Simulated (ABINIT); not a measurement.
Runs of ABINIT 10.8.3 (patched build) on PdPt. The structure is trigonal, space group R-3m (No. 166). The conventional cell has a = 2.767 Å, b = 2.767 Å, c = 13.681 Å, α = 90.00°, β = 90.00°, γ = 120.00°. Pt (site symmetry -3m) has 6 Pt at 2.77 Å and 6 Pd at 2.78 Å as nearest neighbours. Pd (site symmetry -3m) is surrounded by 6 Pd at 2.77 Å and 6 Pt at 2.78 Å. The cell comes from a database or a generator and needn't be the stable form of this composition.

| level | dispersion computed by | gap on the mesh (eV) | pressure (GPa) | relaxed volume (Å³/atom) |
| --- | --- | --- | --- | --- |
| PBE+D4 | dftd4 4.3.1 | none | 0.0 | 15.00 |
| PBE+D3(BJ) | simple-dftd3 1.7.0 | none | 0.0 | 14.90 |
| PBE | - | none | 0.0 | (a) |
| PBE+D3 | simple-dftd3 1.7.0 | none | 0.1 | 14.85 |

Alike in all rows: task relaxation of cell and atoms; potentials or basis JTH PAW PBE v2.0; no spin polarisation; cell relaxed; k mesh 7 × 7 × 7; cutoff (eV) 599; smearing fermi-dirac 0.05 eV; the mesh is coarse, so values aren't converged.

Problem. Estimate the missing entries.

Solution. (a) 15.43.

Caveats: all runs use coarse meshes; pairwise dispersion overbinds metals, which lowers pressure and volume (some runs).

A k mesh can miss the band edges, and the runs leave out spin-orbit coupling on Pd, Pt.

A gap of «none» marks a metal or a gap under the smearing width.

Wall times with 2 atoms in the input: PBE+D3 cell relaxation, 7.5 min; PBE+D4 cell relaxation, 8 min; PBE+D3(BJ) cell relaxation, 8.3 min; PBE cell relaxation, 11 min. They ran on one thread of Arm Neoverse V1. This isn't a like-for-like benchmark. The hosts were shared, so the times are rough.
